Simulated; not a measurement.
## SrTl: enthalpy against pressure

SrTl, Pm-3m, a = 4.021 Å. The structure is a COD entry; whether it is the stable form wasn't checked. The program: PBEsol, PAW, 420 eV, Γ-centred 10×10×10 mesh on 2 atoms, Gaussian smearing 0.10 eV; no spin polarisation. Cell and atoms are relaxed at each pressure, and no other structure is tried, so the rows at high pressure may lie past a change of phase. y is the enthalpy over the state at zero pressure; there V0 = 32.517 Å³/atom. The pressures are the targets, met within 0.07 GPa.

```
P (GPa) y (eV/atom)
   -2.0      -0.4215
    0.0       0.0000
    2.0       0.3938
    5.0       0.9490
   10.0            ?
   20.0       3.3640
   40.0       6.1097
```

**Question.** Fit y = c1 P + c2 P² + c3 P³ to the other rows, say what c1 and c2 mean, and predict the missing value.

**Answer.** Least squares on the rows shown. y = 0.20117 P − 0.0020912 P² + 2.2018×10⁻⁵ P³. Since dH/dP = V, c1 is V0: 0.20117 eV/GPa × 160.2 = 32.227 Å³ against 32.517; c2 = −V0/(2B0) gives B0 = 48 GPa, where a Birch–Murnaghan fit to the volumes of the same runs (not shown) gives 30 GPa: a cubic over this range folds the higher terms into c2. Above P = −c2/(3 c3) = 32 GPa the cubic's slope, the volume, would rise with pressure, so the form fails there. At P = 10.0 the fit asked for gives 1.8246 eV/atom. The run gave 1.8078 eV/atom, so the fit is 0.0168 eV/atom too high, 0.26 % of the span of the series, against an rms of 0.0058 eV/atom on the fitted rows. With a term in P⁴ added, a fit to the same known rows predicts 1.7978 eV/atom, a smaller miss on the other side. Also, this row ran on the mesh 12×12×12, its neighbour on 10×10×10, which can shift it a little.

The mesh isn't the same in all rows (10×10×10, 12×12×12). Spin–orbit coupling is left out, which can shift energies with elements as heavy as these.

Run times: 7 of the runs behind this (inputs of 2 atoms) took 12 to 21 s of wall time each (median 16 s), on one thread of Arm Neoverse V1. Among them: PBEsol cell relaxation, 16 s. Launch command of the longest: `dft run input.yaml --threads 1 --pin off --max-ram 2560MiB --backend cpu --events-out ev --progress --plain --runs-dir out`. The hosts were shared with other jobs. The program was a development build.
